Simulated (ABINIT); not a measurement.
# SrNbO3 (Pm-3m) in ABINIT: single point with LDA

Aim: the single point of SrNbO3 with LDA.

Everything below comes from runs of ABINIT 10.8.3 (patched build). Logs are shortened: lines on timing, memory, paths and dates and some standing lists are left out, and cuts for length are marked. The log counts tension as positive stress, the text compression.

**1. The crystal as given**

The structure is cubic, space group Pm-3m (No. 221). The conventional cell has a = 4.070 Å, b = 4.070 Å, c = 4.070 Å, α = 90.00°, β = 90.00°, γ = 90.00°. Nb (site symmetry m-3m) has 6 O at 2.03 Å as nearest neighbours. Around Sr (site symmetry m-3m) lie 12 O at 2.88 Å. O (site symmetry 4/mmm) has 2 Nb at 2.03 Å as nearest neighbours.

The cell comes from a database or a generator and needn't be the stable form of this composition.

**2. Single point, LDA**

Contents of run.abi:

```
# Pseudopotentials
pp_dirpath "./"
pseudos "Nb.upf, Sr.upf, O.upf"

# Structure
acell 7.6905990524 7.6905990524 7.6905990524
rprim
     1.0000000000     0.0000000000     0.0000000000
     0.0000000000     1.0000000000     0.0000000000
     0.0000000000     0.0000000000     1.0000000000
ntypat 3
znucl 41 38 8
natom 5
typat 1 2 3 3 3
xred
     0.0000000000     0.0000000000     0.0000000000
     0.5000000000     0.5000000000     0.5000000000
     0.5000000000     0.0000000000     0.0000000000
     0.0000000000     0.0000000000     0.5000000000
     0.0000000000     0.5000000000     0.0000000000

# Plane-wave basis
ecut 35.0

# k points
kptopt 1
ngkpt 5 5 5
nshiftk 1
shiftk 0.0 0.0 0.0

# Exchange and correlation
ixc 7

# Bands and occupations
nband 25
occopt 3
tsmear 0.00183747

# SCF cycle
nstep 100
tolvrs 1.0e-10

# Output
iomode 3
prtwf 0
prteig 0
prtebands 0
enunit 1
prtvol 2
prtden 1
prtvha 1
prtvclmb 1
prtpot 1
prtelf 1
```

Potentials or basis: PseudoDojo NC SR LDA v0.4.1 standard.

Started as:

```bash
> abinit run.abi > log 2>&1
```

run.abo:

```text
.Version 10.8.3 of ABINIT
 Symmetries : space group Pm -3 m (#221); Bravais cP (primitive cubic)
================================================================================
 Values of the parameters that define the memory need of the present run
     intxc =       0    ionmov =       0      iscf =       7    lmnmax =       6
     lnmax =       6     mgfft =      45  mpssoang =       3    mqgrid =    3001
     natom =       5  nloc_mem =       1    nspden =       1   nspinor =       1
    nsppol =       1      nsym =      48    n1xccc =    2501    ntypat =       3
    occopt =       3   xclevel =       1
       mpw =        4529          nfft =       91125          nkpt =          10
================================================================================
================================================================================

--------------------------------------------------------------------------------
------------- Echo of variables that govern the present computation ------------
--------------------------------------------------------------------------------
 -outvars: echo values of preprocessed input variables --------
            acell      7.6905990524E+00  7.6905990524E+00  7.6905990524E+00 Bohr
              amu      9.29063800E+01  8.76200000E+01  1.59994000E+01
             ecut      3.50000000E+01 Hartree
           enunit           1
              ixc           7
         kptrlatt        5    0    0      0    5    0      0    0    5
          kptrlen      3.84529953E+01
            natom           5
            nband          25
            ngfft          45      45      45
             nkpt          10
            nstep         100
             nsym          48
           ntypat           3
           occopt           3
        prtebands           0
           prteig           0
           prtelf           1
           prtpot           1
         prtvclmb           1
           prtvha           1
           prtvol           2
            prtwf           0
          spgroup         221
           tolvrs      1.00000000E-10
           tsmear      1.83747000E-03 Hartree
            typat      1  2  3  3  3
           xangst      0.0000000000E+00  0.0000000000E+00  0.0000000000E+00
                       2.0348448770E+00  2.0348448770E+00  2.0348448770E+00
                       2.0348448770E+00  0.0000000000E+00  0.0000000000E+00
                       0.0000000000E+00  0.0000000000E+00  2.0348448770E+00
                       0.0000000000E+00  2.0348448770E+00  0.0000000000E+00
            xcart      0.0000000000E+00  0.0000000000E+00  0.0000000000E+00
                       3.8452995262E+00  3.8452995262E+00  3.8452995262E+00
                       3.8452995262E+00  0.0000000000E+00  0.0000000000E+00
                       0.0000000000E+00  0.0000000000E+00  3.8452995262E+00
                       0.0000000000E+00  3.8452995262E+00  0.0000000000E+00
             xred      0.0000000000E+00  0.0000000000E+00  0.0000000000E+00
                       5.0000000000E-01  5.0000000000E-01  5.0000000000E-01
                       5.0000000000E-01  0.0000000000E+00  0.0000000000E+00
                       0.0000000000E+00  0.0000000000E+00  5.0000000000E-01
                       0.0000000000E+00  5.0000000000E-01  0.0000000000E+00
            znucl       41.00000   38.00000    8.00000

================================================================================

 chkinp: Checking input parameters for consistency.

================================================================================
== DATASET  1 ==================================================================

--- !DatasetInfo
iteration_state: {dtset: 1, }
dimensions: {natom: 5, nkpt: 10, mband: 25, nsppol: 1, nspinor: 1, nspden: 1, mpw: 4529, }
cutoff_energies: {ecut:  35.0, pawecutdg:  -1.0, }
electrons: {nelect:   4.10000000E+01, charge:   0.00000000E+00, occopt:   3.00000000E+00, tsmear:   1.83747000E-03, }
meta: {optdriver: 0, ionmov: 0, optcell: 0, iscf: 7, paral_kgb: 0, }
...

 Exchange-correlation functional for the present dataset will be:
  LDA: Perdew-Wang 92 LSD fit to Ceperley-Alder data - ixc=7
  J.P.Perdew and Y.Wang, PRB 45, 13244 (1992)

 Real(R)+Recip(G) space primitive vectors, cartesian coordinates (Bohr,Bohr^-1):
 R(1)=  7.6905991  0.0000000  0.0000000  G(1)=  0.1300289  0.0000000  0.0000000
 R(2)=  0.0000000  7.6905991  0.0000000  G(2)=  0.0000000  0.1300289  0.0000000
[... 123 lines left out ...]
  1.17E-04
   0.4000  0.0000  0.0000    1  8.77585E-05 kpt; spin; max resid(k); each band:
  1.56E-16 9.33E-18 4.11E-16 3.91E-16 3.91E-16 1.03E-16 1.36E-16 3.51E-16
  3.65E-18 3.64E-18 4.34E-17 3.04E-16 3.22E-16 3.22E-16 7.33E-17 2.71E-16
  2.74E-16 4.54E-17 1.88E-16 1.91E-16 1.38E-15 4.13E-13 4.57E-10 1.03E-05
  8.78E-05
   0.2000  0.2000  0.0000    1  1.78829E-06 kpt; spin; max resid(k); each band:
  1.72E-16 9.68E-18 3.79E-16 3.89E-16 3.95E-16 1.39E-16 1.52E-16 1.05E-16
[... 18 lines left out ...]
   0.4000  0.2000  0.2000    1  1.64926E-04 kpt; spin; max resid(k); each band:
  2.03E-16 7.97E-18 4.04E-16 3.80E-16 3.65E-16 1.87E-16 1.44E-16 2.98E-16
  1.11E-17 9.35E-17 7.58E-17 2.80E-16 3.11E-16 3.40E-16 3.46E-16 5.14E-16
  3.31E-16 1.57E-16 1.53E-16 1.18E-16 1.98E-14 4.55E-12 4.85E-12 5.16E-06
  1.65E-04
   0.4000  0.4000  0.2000    1  5.16909E-05 kpt; spin; max resid(k); each band:
  2.24E-16 4.14E-18 3.92E-16 4.00E-16 3.78E-16 2.10E-16 2.80E-16 2.71E-16
  9.05E-18 1.32E-16 1.23E-16 3.67E-16 3.14E-16 3.24E-16 3.36E-16 3.30E-16
  4.23E-16 1.32E-16 8.56E-17 5.07E-17 2.25E-13 1.76E-13 7.79E-12 2.01E-08
  5.17E-05
   0.4000  0.4000  0.4000    1  4.28751E-05 kpt; spin; max resid(k); each band:
  2.46E-16 1.14E-18 3.90E-16 3.98E-16 3.97E-16 2.92E-16 3.11E-16 3.11E-16
  8.82E-17 8.82E-17 1.17E-16 3.89E-16 4.07E-16 2.89E-16 2.98E-16 3.69E-16
  3.73E-16 9.14E-17 1.09E-16 9.80E-17 1.11E-09 6.11E-13 1.23E-08 6.93E-13
  4.29E-05
 reduced coordinates (array xred) for    5 atoms
       0.000000000000      0.000000000000      0.000000000000
       0.500000000000      0.500000000000      0.500000000000
       0.500000000000      0.000000000000      0.000000000000
       0.000000000000      0.000000000000      0.500000000000
       0.000000000000      0.500000000000      0.000000000000
 rms dE/dt=  0.0000E+00; max dE/dt=  0.0000E+00; dE/dt below (all hartree)
    1       0.000000000000      0.000000000000      0.000000000000
    2       0.000000000000      0.000000000000      0.000000000000
    3       0.000000000000      0.000000000000      0.000000000000
    4       0.000000000000      0.000000000000      0.000000000000
    5       0.000000000000      0.000000000000      0.000000000000

 cartesian coordinates (angstrom) at end:
    1      0.00000000000000     0.00000000000000     0.00000000000000
    2      2.03484487698068     2.03484487698068     2.03484487698068
    3      2.03484487698068     0.00000000000000     0.00000000000000
    4      0.00000000000000     0.00000000000000     2.03484487698068
    5      0.00000000000000     2.03484487698068     0.00000000000000

 cartesian forces (hartree/bohr) at end:
    1     -0.00000000000000    -0.00000000000000    -0.00000000000000
    2     -0.00000000000000    -0.00000000000000    -0.00000000000000
    3     -0.00000000000000    -0.00000000000000    -0.00000000000000
    4     -0.00000000000000    -0.00000000000000    -0.00000000000000
    5     -0.00000000000000    -0.00000000000000    -0.00000000000000
 frms,max,avg= 0.0000000E+00 0.0000000E+00   0.000E+00  0.000E+00  0.000E+00 h/b

 cartesian forces (eV/Angstrom) at end:
    1     -0.00000000000000    -0.00000000000000    -0.00000000000000
    2     -0.00000000000000    -0.00000000000000    -0.00000000000000
    3     -0.00000000000000    -0.00000000000000    -0.00000000000000
    4     -0.00000000000000    -0.00000000000000    -0.00000000000000
    5     -0.00000000000000    -0.00000000000000    -0.00000000000000
 frms,max,avg= 0.0000000E+00 0.0000000E+00   0.000E+00  0.000E+00  0.000E+00 e/A
 length scales=  7.690599052400  7.690599052400  7.690599052400 bohr
              =  4.069689753961  4.069689753961  4.069689753961 angstroms
 Fermi (or HOMO) energy (eV) =   9.97791   Average Vxc (eV)= -11.69271
 Eigenvalues (   eV  ) for nkpt=  10  k points:
 kpt#   1, nband= 25, wtk=  0.00800, kpt=  0.0000  0.0000  0.0000 (reduced coord)
 -46.49508  -26.23385  -22.72723  -22.72723  -22.72723  -10.03439   -9.46984   -9.46984
  -8.22522   -8.22522   -8.22522    4.39010    4.39010    4.39010    5.47431    5.47431
   5.47431    6.09618    6.09618    6.09618    8.85721    8.85721    8.85721   11.49956
  11.71989
 kpt#   2, nband= 25, wtk=  0.04800, kpt=  0.2000  0.0000  0.0000 (reduced coord)
 -46.49437  -26.23057  -22.77297  -22.72592  -22.72592  -10.09342   -9.45990   -9.28183
  -8.21684   -8.21684   -8.02765    3.74353    4.32069    4.32069    5.02930    5.02930
   5.11743    5.21521    5.97606    5.97606    8.94699    9.77880    9.77880   12.16140
  12.31626
 kpt#   3, nband= 25, wtk=  0.04800, kpt=  0.4000  0.0000  0.0000 (reduced coord)
 -46.49323  -26.22530  -22.84459  -22.72309  -22.72309  -10.28097   -9.44370   -8.76574
  -8.20323   -8.20323   -7.77181    2.40370    4.22752    4.22752    4.34269    4.45924
   4.45924    4.85355    5.88873    5.88873    9.10596   11.15670   11.15670   12.89254
  13.14417
 kpt#   4, nband= 25, wtk=  0.09600, kpt=  0.2000  0.2000  0.0000 (reduced coord)
 -46.49367  -26.22673  -22.77309  -22.77063  -22.72411  -10.01891   -9.35282   -9.31532
[... 18 lines left out ...]
 kpt#   8, nband= 25, wtk=  0.19200, kpt=  0.4000  0.2000  0.2000 (reduced coord)
 -46.49182  -26.21609  -22.84432  -22.76895  -22.76833   -9.85305   -9.20106   -9.02231
  -8.25491   -7.96119   -7.84579    2.39130    2.98787    3.44548    3.66895    3.86216
   4.45171    5.51410    5.58374    5.85104   10.49562   11.38548   11.40316   13.72931
  13.93159
 kpt#   9, nband= 25, wtk=  0.19200, kpt=  0.4000  0.4000  0.2000 (reduced coord)
 -46.49069  -26.20888  -22.84370  -22.84317  -22.76597   -9.49444   -9.10609   -9.01351
  -8.26431   -7.94092   -7.86648    2.32938    2.44840    2.56206    3.35875    3.42035
   4.14743    5.65196    5.71625    6.34766   11.48817   11.51245   12.07138   13.61584
  14.20862
 kpt#  10, nband= 25, wtk=  0.06400, kpt=  0.4000  0.4000  0.4000 (reduced coord)
 -46.48956  -26.20254  -22.84052  -22.84021  -22.84021   -9.04109   -8.82037   -8.82037
  -8.28326   -8.28326   -8.09219    2.33939    2.33939    2.63773    2.82902    2.95236
   2.95236    6.29314    6.29314    6.42231   12.09092   12.21365   12.21365   13.47712
  13.49000
 Total charge density [el/Bohr^3]
)     Maximum=    9.3341E-01  at reduced coord.    0.5556    0.9778    0.9778
)Next maximum=    9.3341E-01  at reduced coord.    0.4444    0.9778    0.9778
)     Minimum=    4.1579E-03  at reduced coord.    0.4889    0.4889    0.0000
)Next minimum=    4.1579E-03  at reduced coord.    0.5111    0.4889    0.0000
   Integrated=    4.1000E+01

--- !EnergyTerms
iteration_state     : {dtset: 1, }
comment             : Components of total free energy in Hartree
kinetic             :  6.02396288189531E+01
hartree             :  2.81092449353742E+01
xc                  : -3.37472115305879E+01
Ewald energy        : -1.07832511586683E+02
psp_core            :  4.20622422255418E+00
local_psp           : -1.02518369804745E+02
non_local_psp       :  5.10452874519941E+00
internal            : -1.46438466199934E+02
'-kT*entropy'       : -7.37591581483199E-04
total_energy        : -1.46439203791516E+02
total_energy_eV     : -3.98481373592486E+03
band_energy         : -1.10189090515973E+01
...

 Cartesian components of stress tensor (hartree/bohr^3)
  sigma(1 1)=  4.30026978E-04  sigma(3 2)=  0.00000000E+00
  sigma(2 2)=  4.30026978E-04  sigma(3 1)=  0.00000000E+00
  sigma(3 3)=  4.30026978E-04  sigma(2 1)=  0.00000000E+00

-Cartesian components of stress tensor (GPa)         [Pressure= -1.2652E+01 GPa]
- sigma(1 1)=  1.26518305E+01  sigma(3 2)=  0.00000000E+00
- sigma(2 2)=  1.26518305E+01  sigma(3 1)=  0.00000000E+00
- sigma(3 3)=  1.26518305E+01  sigma(2 1)=  0.00000000E+00

== END DATASET(S) ==============================================================
================================================================================

 -outvars: echo values of variables after computation  --------
            acell      7.6905990524E+00  7.6905990524E+00  7.6905990524E+00 Bohr
           etotal     -1.4643920379E+02
            fcart     -0.0000000000E+00 -0.0000000000E+00 -0.0000000000E+00
                      -0.0000000000E+00 -0.0000000000E+00 -0.0000000000E+00
                      -0.0000000000E+00 -0.0000000000E+00 -0.0000000000E+00
                      -0.0000000000E+00 -0.0000000000E+00 -0.0000000000E+00
                      -0.0000000000E+00 -0.0000000000E+00 -0.0000000000E+00
           strten      4.3002697833E-04  4.3002697833E-04  4.3002697833E-04
                       0.0000000000E+00  0.0000000000E+00  0.0000000000E+00
           xangst      0.0000000000E+00  0.0000000000E+00  0.0000000000E+00
                       2.0348448770E+00  2.0348448770E+00  2.0348448770E+00
                       2.0348448770E+00  0.0000000000E+00  0.0000000000E+00
                       0.0000000000E+00  0.0000000000E+00  2.0348448770E+00
                       0.0000000000E+00  2.0348448770E+00  0.0000000000E+00
             xred      0.0000000000E+00  0.0000000000E+00  0.0000000000E+00
                       5.0000000000E-01  5.0000000000E-01  5.0000000000E-01
                       5.0000000000E-01  0.0000000000E+00  0.0000000000E+00
                       0.0000000000E+00  0.0000000000E+00  5.0000000000E-01
                       0.0000000000E+00  5.0000000000E-01  0.0000000000E+00
 Calculation completed.
```

It took 49 s on 1 thread of Arm Neoverse V2, shared host; peak memory 0.08 GiB.

What came out:

| Property | Result |
| --- | --- |
| Free energy | -3984.8137 eV |
| Band gap on the k mesh | none (metal or under the smearing width) |
| Valence electrons inside the program's atomic spheres | Nb 9.32; Sr 6.73; O 6.23 |

Levels at points of the mesh, in eV from the Fermi level:
| k point | band 17 | band 18 | band 19 | band 20 | band 21 | band 22 | band 23 | band 24 |
| --- | --- | --- | --- | --- | --- | --- | --- | --- |
| (0.00, 0.00, 0.00) | -4.50 | -3.88 | -3.88 | -3.88 | -1.12 | -1.12 | -1.12 | 1.52 |

Caveat: the cutoff is too short for stress, so the log's stress isn't used; an odd number of electrons without spin polarisation forces a metal; a magnetic or distorted state may lie lower.
